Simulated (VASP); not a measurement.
Here is a VASP 6.6.1 calculation.

The input INCAR:

```
PREC = Accurate
ENCUT = 520
EDIFF = 1E-6
ISMEAR = 0
SIGMA = 0.05
LREAL = False
LASPH = True
NELM = 100
ALGO = Normal
ISIF = 2
LWAVE = False
LCHARG = False
GGA = RP
```

KPOINTS

```
regular mesh
0
Gamma
  6 6 6
```

The input POSCAR:

```
ZrPbO3
1.0
    4.2089330000      0.0000000000      0.0000000000
    0.0000000000      4.2089330000      0.0000000000
    0.0000000000      0.0000000000      4.2089330000
Pb Zr O
1 1 3
Direct
    0.5000000000      0.5000000000      0.5000000000
    0.0000000000      0.0000000000      0.0000000000
    0.0000000000      0.5000000000      0.0000000000
    0.0000000000      0.0000000000      0.5000000000
    0.5000000000      0.0000000000      0.0000000000
```

Potentials or basis: VASP PAW PBE potentials, release 54 (Pb_d, Zr_sv, O).

Launch:

```sh
$ cat potpaw_PBE.54/Pb_d/POTCAR potpaw_PBE.54/Zr_sv/POTCAR potpaw_PBE.54/O/POTCAR > POTCAR
$ mpirun -np 1 vasp_std > vasp.out
```

Task: Predict the band gap on the k mesh.

Result: 2.36 eV, indirect (least direct gap 2.51 eV).

Task: What does it give for the pressure?

Result: 1.0 GPa.

Caveat: the PAW data sets were made with another functional, which shifts forces and pressure a little; spin-orbit coupling is left out, which as a rule narrows the gap of such compounds by several tenths of an eV. A k mesh can miss the band edges.

The RPBE single point behind this (5 atoms in its input) took 38 s (wall time) on one MPI rank of Intel Xeon Platinum 8488C (Sapphire Rapids). The host was shared with other jobs.
